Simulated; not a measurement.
Here is a calculation.

input.yaml

```yaml
crystal:
  lattice:
    - [10.79, 0.0, 0.0]
    - [0.0, 3.82, 0.0]
    - [0.0, 0.0, 4.38]
  atoms:
    - { symbol: Se, position: [0.148, 0.25, 0.503] }
    - { symbol: Se, position: [0.648, 0.25, 0.997] }
    - { symbol: Se, position: [0.352, 0.75, 0.003] }
    - { symbol: Se, position: [0.852, 0.75, 0.497] }
    - { symbol: Ge, position: [0.879, 0.25, 0.106] }
    - { symbol: Ge, position: [0.379, 0.25, 0.394] }
    - { symbol: Ge, position: [0.621, 0.75, 0.606] }
    - { symbol: Ge, position: [0.121, 0.75, 0.894] }
hamiltonian:
  xc: pbe
  pseudopotentials: { kind: nc, accuracy: standard }
kpoints:
  mp_grid: { grid: [3, 7, 6] }
  band_path:
    path:
      - [[0.0, 0.0, 0.0], [0.0, 0.5, 0.0], [0.0, 0.5, 0.5], [0.0, 0.0, 0.5], [0.0, 0.0, 0.0], [0.5, 0.0, 0.0], [0.5, 0.5, 0.0], [0.5, 0.5, 0.5], [0.5, 0.0, 0.5], [0.5, 0.0, 0.0]]
      - [[0.0, 0.0, 0.5], [0.5, 0.0, 0.5]]
      - [[0.5, 0.5, 0.0], [0.0, 0.5, 0.0]]
      - [[0.0, 0.5, 0.5], [0.5, 0.5, 0.5]]
    npoints: 10
scf:
  occupations: { method: fermi_dirac, width: 0.05 }
  n_extra_bands: 20
output:
  forces: true
  stress: true
  eigenvalues: true
  fatbands: false
  write_density: true
  write_potential: true
  elf: true
  volumetric_format: npy
```

Potentials or basis: PseudoDojo standard (PBE files).

Command:

```bash
$ dft run input.yaml --threads 2 --pin off --max-ram 5120MiB --backend cpu --events-out ev --progress --plain --runs-dir out
```

(1) Predict the pressure.

(2) What does it give for the band gap on the k mesh?

(3) Estimate the band gap along the path.

## Answers

(1) 3.3 GPa.

(2) 0.63 eV, indirect (least direct gap 0.73 eV).

(3) 0.65 eV, indirect (least direct gap 0.73 eV).

Run time: the PBE band structure behind this (8 atoms in its input) took 54 s of wall time on 2 threads of AMD EPYC 9B45 (Zen 5), with a peak memory of 4.2 GiB. The host was shared, so the time is rough. The program was a development build.
